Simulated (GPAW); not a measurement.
# AlP (F-43m) in GPAW: single point with LDA

Aim: the single point of AlP with LDA.

All numbers are computed with GPAW 26.7.0; they aren't measurements. Logs are shortened: lines on timing, memory, paths and dates and some standing lists are left out, and cuts for length are marked. The log counts tension as positive stress, the text compression.

## (1) The structure

The structure is cubic, space group F-43m (No. 216). The conventional cell has a = 5.451 Å, b = 5.451 Å, c = 5.451 Å, α = 90.00°, β = 90.00°, γ = 90.00°. P (site symmetry -43m) is surrounded by 4 Al at 2.36 Å. Al (site symmetry -43m) has 4 P at 2.36 Å as nearest neighbours.

## (2) Single point, LDA

run.py reads:

```python
import spglib
from ase import Atoms
from ase.dft.bandgap import bandgap
from ase.io import read, write
from ase.units import GPa
from gpaw import GPAW, PW

atoms = read('AlP.cif')
cell, positions, numbers = spglib.find_primitive(
    (atoms.cell[:], atoms.get_scaled_positions(), atoms.numbers), symprec=1e-4)
atoms = Atoms(numbers, cell=cell, scaled_positions=positions, pbc=True)

calc = GPAW(mode=PW(450),
            xc='LDA',
            kpts={'size': (7, 7, 7), 'gamma': True},
            occupations={'name': 'fermi-dirac', 'width': 0.05},
            nbands=11,
            maxiter=120,
            txt='gpaw.txt')
atoms.calc = calc
energy = atoms.get_potential_energy()
forces = atoms.get_forces()
stress = atoms.get_stress()
calc.write('gs.gpw')
write('result.traj', atoms)
print(f'Energy: {energy:.6f} eV')
print('Forces (eV/A):')
print(forces.round(4))
print('Stress (GPa):', (stress / GPa).round(3))
print('Fermi level:', round(calc.get_fermi_level(), 4), 'eV')
print(f'Gap: {bandgap(calc)[0]:.4f} eV, direct: {bandgap(calc, direct=True)[0]:.4f} eV')
```

AlP.cif reads:

```cif
data_AlP
_cell_length_a 5.45100000
_cell_length_b 5.45100000
_cell_length_c 5.45100000
_cell_angle_alpha 90.00000000
_cell_angle_beta 90.00000000
_cell_angle_gamma 90.00000000
_space_group_name_H-M_alt 'F-43m'
_space_group_name_Hall 'F -4 2 3'
_space_group_IT_number 216
loop_
_space_group_symop_operation_xyz
'x,y,z'
'y,-x,-z'
'-x,-y,z'
'-y,x,-z'
'x,-y,-z'
'y,x,z'
'-x,y,-z'
'-y,-x,z'
'z,x,y'
'-z,y,-x'
'z,-x,-y'
'-z,-y,x'
'-z,x,-y'
'z,y,x'
'-z,-x,y'
'z,-y,-x'
'y,z,x'
'-x,-z,y'
'-y,z,-x'
'x,-z,-y'
'-y,-z,x'
'x,z,y'
'y,-z,-x'
'-x,z,-y'
'x,y+1/2,z+1/2'
'y,-x+1/2,-z+1/2'
'-x,-y+1/2,z+1/2'
'-y,x+1/2,-z+1/2'
'x,-y+1/2,-z+1/2'
'y,x+1/2,z+1/2'
'-x,y+1/2,-z+1/2'
'-y,-x+1/2,z+1/2'
'z,x+1/2,y+1/2'
'-z,y+1/2,-x+1/2'
'z,-x+1/2,-y+1/2'
'-z,-y+1/2,x+1/2'
'-z,x+1/2,-y+1/2'
'z,y+1/2,x+1/2'
'-z,-x+1/2,y+1/2'
'z,-y+1/2,-x+1/2'
'y,z+1/2,x+1/2'
'-x,-z+1/2,y+1/2'
'-y,z+1/2,-x+1/2'
'x,-z+1/2,-y+1/2'
'-y,-z+1/2,x+1/2'
'x,z+1/2,y+1/2'
'y,-z+1/2,-x+1/2'
'-x,z+1/2,-y+1/2'
'x+1/2,y,z+1/2'
'y+1/2,-x,-z+1/2'
'-x+1/2,-y,z+1/2'
'-y+1/2,x,-z+1/2'
'x+1/2,-y,-z+1/2'
'y+1/2,x,z+1/2'
'-x+1/2,y,-z+1/2'
'-y+1/2,-x,z+1/2'
'z+1/2,x,y+1/2'
'-z+1/2,y,-x+1/2'
'z+1/2,-x,-y+1/2'
'-z+1/2,-y,x+1/2'
'-z+1/2,x,-y+1/2'
'z+1/2,y,x+1/2'
'-z+1/2,-x,y+1/2'
'z+1/2,-y,-x+1/2'
'y+1/2,z,x+1/2'
'-x+1/2,-z,y+1/2'
'-y+1/2,z,-x+1/2'
'x+1/2,-z,-y+1/2'
'-y+1/2,-z,x+1/2'
'x+1/2,z,y+1/2'
'y+1/2,-z,-x+1/2'
'-x+1/2,z,-y+1/2'
'x+1/2,y+1/2,z'
'y+1/2,-x+1/2,-z'
'-x+1/2,-y+1/2,z'
'-y+1/2,x+1/2,-z'
'x+1/2,-y+1/2,-z'
'y+1/2,x+1/2,z'
'-x+1/2,y+1/2,-z'
'-y+1/2,-x+1/2,z'
'z+1/2,x+1/2,y'
'-z+1/2,y+1/2,-x'
'z+1/2,-x+1/2,-y'
'-z+1/2,-y+1/2,x'
'-z+1/2,x+1/2,-y'
'z+1/2,y+1/2,x'
'-z+1/2,-x+1/2,y'
'z+1/2,-y+1/2,-x'
'y+1/2,z+1/2,x'
'-x+1/2,-z+1/2,y'
'-y+1/2,z+1/2,-x'
'x+1/2,-z+1/2,-y'
'-y+1/2,-z+1/2,x'
'x+1/2,z+1/2,y'
'y+1/2,-z+1/2,-x'
'-x+1/2,z+1/2,-y'
loop_
_atom_site_label
_atom_site_type_symbol
_atom_site_symmetry_multiplicity
_atom_site_Wyckoff_symbol
_atom_site_fract_x
_atom_site_fract_y
_atom_site_fract_z
_atom_site_occupancy
P1 P 4 c 0.2500000000 0.2500000000 0.2500000000 1
Al1 Al 4 a 0.0000000000 0.0000000000 0.0000000000 1
```

Potentials or basis: the program's PAW data sets (release 1.2.1) made for this functional, pw.

On the command line:

```sh
$ OMP_NUM_THREADS=1 python run.py
```

gpaw.txt:

```text
__  _  _
 | _ |_)|_||  |
 |__||  | ||/\| - 26.7.0

Input parameters:
  mode=PW(ecut=450.00000000000006),
  kpts=MonkhorstPack(size=(7, 7, 7), gamma=True),
  maxiter=120,
  nbands=11,
  occupations=Occupations(name='fermi-dirac', width=0.05),
  xc=XC(name='LDA')

Diagonalizing LCAO Hamiltonian
Converting LCAO to pw mode

           P

       Al

Atoms  # Å, Bohr magnetons
|   | symbol |        x |        y |        z |    initial magnetic moments |
|---|--------|----------|----------|----------|-----------------------------|
| 0 |      P | 1.362750 | 1.362750 | 1.362750 | ( 0.0000,  0.0000,  0.0000) |
| 1 |     Al | 0.000000 | 0.000000 | 0.000000 | ( 0.0000,  0.0000,  0.0000) |

Unit cell  # Å
| periodic |        x |        y |        z |  lengths |    angles |
|----------|----------|----------|----------|----------|-----------|
|      yes | 0.000000 | 2.725500 | 2.725500 | 3.854439 | 60.000000 |
|      yes | 2.725500 | 0.000000 | 2.725500 | 3.854439 | 60.000000 |
|      yes | 2.725500 | 2.725500 | 0.000000 | 3.854439 | 60.000000 |

Number of symmetries: 24
Symmetry operations  # r_c * U_cc + t_c -> r_c
|    | kind |            matrix            |
|----|------|------------------------------|
|  0 |  E   |  1, 0, 0,  0, 1, 0,  0, 0, 1 |
|  1 |  σ   |  1, 0, 0,  0, 0, 1,  0, 1, 0 |
|  2 |  σ   |  1, 0,-1,  0, 1,-1,  0, 0,-1 |
|  3 |  C3  |  1, 0,-1,  0, 0,-1,  0, 1,-1 |
|  4 |  C3  |  1,-1, 0,  0,-1, 1,  0,-1, 0 |
|  5 |  σ   |  1,-1, 0,  0,-1, 0,  0,-1, 1 |
|  6 |  σ   |  0, 1, 0,  1, 0, 0,  0, 0, 1 |
|  7 |  C3  |  0, 1, 0,  0, 0, 1,  1, 0, 0 |
|  8 |  C2  |  0, 1,-1,  1, 0,-1,  0, 0,-1 |
|  9 |  S4  |  0, 1,-1,  0, 0,-1,  1, 0,-1 |
| 10 |  C3  |  0, 0, 1,  1, 0, 0,  0, 1, 0 |
| 11 |  σ   |  0, 0, 1,  0, 1, 0,  1, 0, 0 |
| 12 |  S4  |  0, 0,-1,  1, 0,-1,  0, 1,-1 |
| 13 |  C3  |  0, 0,-1,  0, 1,-1,  1, 0,-1 |
| 14 |  S4  |  0,-1, 1,  1,-1, 0,  0,-1, 0 |
| 15 |  C2  |  0,-1, 1,  0,-1, 0,  1,-1, 0 |
| 16 |  C3  |  0,-1, 0,  1,-1, 0,  0,-1, 1 |
| 17 |  S4  |  0,-1, 0,  0,-1, 1,  1,-1, 0 |
| 18 |  S4  | -1, 1, 0, -1, 0, 1, -1, 0, 0 |
| 19 |  C3  | -1, 1, 0, -1, 0, 0, -1, 0, 1 |
| 20 |  C3  | -1, 0, 1, -1, 1, 0, -1, 0, 0 |
| 21 |  S4  | -1, 0, 1, -1, 0, 0, -1, 1, 0 |
| 22 |  σ   | -1, 0, 0, -1, 1, 0, -1, 0, 1 |
| 23 |  C2  | -1, 0, 0, -1, 0, 1, -1, 1, 0 |

BZ-sampling:
  Number of BZ points: 343
  Number of IBZ points: 20

  Monkhorst-Pack size: [7, 7, 7]
  Monkhorst-Pack shift: [0, 0, 0]

K-points  # in reciprocal-cell coordinates
|     |                                coordinates |     weight |
|-----|--------------------------------------------|------------|
|   0 | (  0.00000000,   0.00000000,   0.00000000) | 0.00291545 |
|   1 | (  0.14285714,   0.14285714,   0.00000000) | 0.01749271 |
|   2 | (  0.14285714,   0.14285714,   0.14285714) | 0.02332362 |
|   3 | (  0.28571429,   0.14285714,   0.14285714) | 0.03498542 |
|   4 | (  0.28571429,   0.28571429,   0.00000000) | 0.01749271 |
|   5 | (  0.28571429,   0.28571429,   0.14285714) | 0.06997085 |
|   6 | (  0.28571429,   0.28571429,   0.28571429) | 0.02332362 |
|   7 | (  0.42857143,  -0.28571429,  -0.28571429) | 0.03498542 |
|   8 | (  0.42857143,   0.28571429,  -0.42857143) | 0.13994169 |
|   9 | (  0.42857143,   0.28571429,  -0.28571429) | 0.06997085 |
| ... |                                            |            |
|  19 | (  0.42857143,   0.42857143,   0.42857143) | 0.02332362 |

Plane wave coefficients: 893
Cutoff: 450.00000000000006 eV

Spin-components: 1 (collinear spins)
Bands:           11
Projectors:      10
Spin-degeneracy: 2
Datatype:        complex128

Parallelization:
  kpt:    1
  domain: 1
  band:   1

Density:
  Valence electrons: 8.0
  Components: 1
  Grid points: [20 20 20]
  Charge: 0.0  # |e|

Potential:
  Grid points: [20 20 20]

species:
  P:
    name:    Phosphorus
    Z:       15.0
    valence: 5
    core:    10
    charge:  0.0  # [|e|]
    compensation charges:
      type: gauss
      rc: 0.30  # [Å]
      lmax: 2
    cutoffs:
      filter: 1.69  # [Å]
      core: 1.81  # [Å]
    projectors
    | kind |    occ | energy [eV] | rcut [Å] |
    |------|--------|-------------|----------|
    |   3s |  2.000 |     -14.015 |    0.953 |
    |   3p |  3.000 |      -5.596 |    0.953 |
    |    s |        |      13.197 |    0.953 |
    |    p |        |      21.615 |    0.953 |
    |    d |        |       0.000 |    0.953 |

    Using partial waves for P as LCAO basis

  Al:
    name:    Aluminium
    Z:       13.0
    valence: 3
    core:    10
    charge:  0.0  # [|e|]
    compensation charges:
      type: gauss
      rc: 0.34  # [Å]
      lmax: 2
    cutoffs:
      filter: 1.91  # [Å]
      core: 2.36  # [Å]
    projectors
    | kind |    occ | energy [eV] | rcut [Å] |
    |------|--------|-------------|----------|
    |   3s |  2.000 |      -7.830 |    1.085 |
    |   3p |  1.000 |      -2.783 |    1.085 |
    |    s |        |      19.382 |    1.085 |
    |    p |        |      24.428 |    1.085 |
    |    d |        |       0.000 |    1.085 |

    Using partial waves for Al as LCAO basis

Reference energy: -15851.027115  # eV

eigensolver:
  PPCG
  Converge bands: occupied
  niter=2

density mixing:
  MSR1-Mixer
  Pratt-step length: 0.05
  Maximum mixing coefficient: 0.75
  Old densities: 10
  SVD Regularization: 0.005
  Good broyden scale: 1.0
  Trust region scale: 1.0
  Backstep threshold: 4.0
  History deletion threshold: 6.0
  Fourier metric: weight=20.0, sigma=0.015

occupation numbers:
  Fermi-Dirac:
    width: 0.0500  # eV

poisson solver:
  ecut: 3600.0000000000005  # eV

xc functional:
  name: None

convergence criteria:
- Maximum [total energy] change in last 3 cyles: 0.0005 eV / valence electron
- Maximum integral of absolute [dens]ity change: 0.0001 electrons / valence electron
- Maximum integral of absolute [eigenst]ate change: 4e-08 eV^2 / valence electron
maximum number of iterations: 120

SCF iterations
|iter     | |      energy | eigst |  dens |
|---------|-|-------------|-------|-------|
|iter:   1| |  -11.703043 | -0.20 |       |
|iter:   2| |  -11.648422 | -2.31 | -0.77 |
|iter:   3| |  -11.388650 | -1.77 | -0.81 |
|iter:   4| |  -11.386513 | -3.37 | -1.51 |
|iter:   5| |  -11.386482c| -4.50 | -2.11 |
|iter:   6| |  -11.386493c| -5.94 | -2.75 |
|iter:   7| |  -11.386493c| -7.48c| -3.70 |
|iter:   8| |  -11.386493c| -7.66c| -4.17c|

Converged in 8 steps
Energy contributions relative to reference atoms: (reference = -15851.027115)

Energy contributions:
  Kinetic:          15.124868
  Coulomb:         -13.307080
  Zero:             -0.018298
  External:          0.000000
  Xc:              -13.185982
  Entropy:          -0.000000
  Spinorbit:         0.000000
  ----------------------------
  Free energy:     -11.386493
  Extrapolated:    -11.386493

dipole moment: (-12.317928, -12.317928, -12.317928)  # |e|*Ang

Fermi level: 4.891
Eigenvalues  # (at kpt = [0.000, 0.000, 0.000])
| band index |      eig [eV] | occ [0-2] |
|------------|---------------|-----------|
|          0 |        -7.422 |     2.000 |
|          1 |         4.122 |     2.000 |
|          2 |         4.122 |     2.000 |
|          3 |         4.122 |     2.000 |
|          4 |         7.277 |     0.000 |
|          5 |         8.601 |     0.000 |
|          6 |         8.601 |     0.000 |
|          7 |         8.601 |     0.000 |
|          8 |        12.914 |     0.000 |
|          9 |        12.915 |     0.000 |
|         10 |        14.158 |     0.000 |

Gap: 1.566 eV
Transition (v -> c):
  (s=0, k=0, n=3, [0.00, 0.00, 0.00]) -> (s=0, k=16, n=4, [0.43, 0.43, 0.00])
Direct/indirect transitions are different
Direct gap: 3.155 eV
Transition at: (s=0, k=0, n=3, [0.00, 0.00, 0.00])

Forces  # eV/Ang
|        x |        y |        z |
|----------|----------|----------|
|  0.00000 | -0.00000 |  0.00000 |  # P    0
| -0.00000 |  0.00000 | -0.00000 |  # Al   1

Stress tensor  # eV/Ang^3
|         x |        y |         z |
|-----------|----------|-----------|
|  0.004119 | 0.000000 | -0.000000 |
|  0.000000 | 0.004119 |  0.000000 |
| -0.000000 | 0.000000 |  0.004119 |

# Writing to gs.gpw (mode='')
```

It took 3.9 s on 1 thread of Arm Neoverse V1, shared host; peak memory 0.13 GiB.

What came out:

| Quantity | Value |
| --- | --- |
| Free energy | -11.3865 eV |
| Pressure | -0.7 GPa |
| Band gap on the k mesh | 1.57 eV, indirect (least direct gap 3.16 eV) |

Caveat: the cutoff is short for stress and forces, so pressures can be off by a GPa or more; an odd mesh through Γ misses points on the zone boundary, where band edges often lie.

## (3) How close it comes

Step 2. The gap isn't set beside the deposited one, since this odd mesh misses points on the zone boundary.
